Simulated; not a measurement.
MoH, space group P6_3/mmc: an equation of state with a fit, run with an electronic-structure code, Python API.

Script `eos_moh.py`:
```python
# -*- coding: utf-8 -*-
import warnings

import dft as az
import numpy as np
from pymatgen.analysis.eos import EOS

VECTORS = np.array([
    [2.92897785, 0.0, 0.0],
    [-1.46448892, 2.53656922, 0.0],
    [0.0, 0.0, 5.139776],
])
SITES = [
    ('H', (1 / 3, 2 / 3, 0.25)),
    ('H', (2 / 3, 1 / 3, 0.75)),
    ('Mo', (0.0, 0.0, 0.0)),
    ('Mo', (0.0, 0.0, 0.5)),
]


def make_crystal(cell):
    crystal = az.Crystal(lattice=az.Lattice.of(cell))
    for symbol, position in SITES:
        crystal = crystal.atom(symbol, position)
    return crystal


def main():
    warnings.simplefilter('ignore', az.DeckWarning)

    volumes, energies = [], []
    for scale in np.linspace(0.88, 1.12, 7):
        cell = VECTORS * scale ** (1 / 3)
        calc = make_crystal(cell).calculation()
        calc = calc.occupations('fermi_dirac', width=0.1).basis(470)
        calc = calc.kpoints(9, 9, 5)
        data = calc.run(threads=1, pin='off').report
        volumes.append(abs(np.linalg.det(cell)) / len(SITES))
        energies.append(data['free_energy_ev'] / len(SITES))
        print(f'V = {volumes[-1]:8.4f} A^3/atom  F = {energies[-1]:.5f} eV/atom')

    for form in ['murnaghan', 'birch_murnaghan']:
        fit = EOS(eos_name=form).fit(volumes, energies)
        print(f'{form:18s} V0 {fit.v0:8.4f} A^3/atom  B0 {fit.b0_GPa:7.1f} GPa  B1 {fit.b1:5.2f}')


if __name__ == '__main__':
    main()
```

Its results, one of them left out:

| V (Å³/atom) | F less the lowest row shown (meV/atom) |
| --- | --- |
| 8.401 | ? |
| 8.783 | 28.10 |
| 9.165 | 2.53 |
| 9.547 | 0.00 |
| 9.928 | 16.12 |
| 10.310 | 47.32 |
| 10.692 | 90.71 |

What is the missing energy at 8.401 Å³ an atom?

A third-order Birch-Murnaghan fit, E = E0 + (9 V0 B0 / 16) [(t - 1)³ B' + (t - 1)² (6 - 4t)] with t = (V0/V)^(2/3), through the 6 rows shown gives V0 = 9.399 Å³, B0 = 208.1 GPa, B' = 4.24 and E0 = -1.45 meV. At V = 8.401 Å³, t = 1.07774, and the fit extrapolates to 82.29 meV. The run gave 82.19 meV, a miss of 0.10 meV.

Caveats:
- The run is spin-unpolarised.
- Shape and fractional positions are held along the curve, so the bulk modulus is an upper value where they are free to relax, by a factor of two or more in layered or hydrogen-bonded cells.
- For a metal this k-point mesh is coarse: on a finer one energies can move by several to tens of meV an atom and pressures by half a GPa or more, differences at one mesh by less.
- No functional is typed, so the default, PBE, holds.
- The structure comes from a database of computed cells and needn't be a stable or known phase.
- Wall time of the script: 13 s on 1 thread of Arm Neoverse V2, on a shared host, peak memory 0.46 GiB.
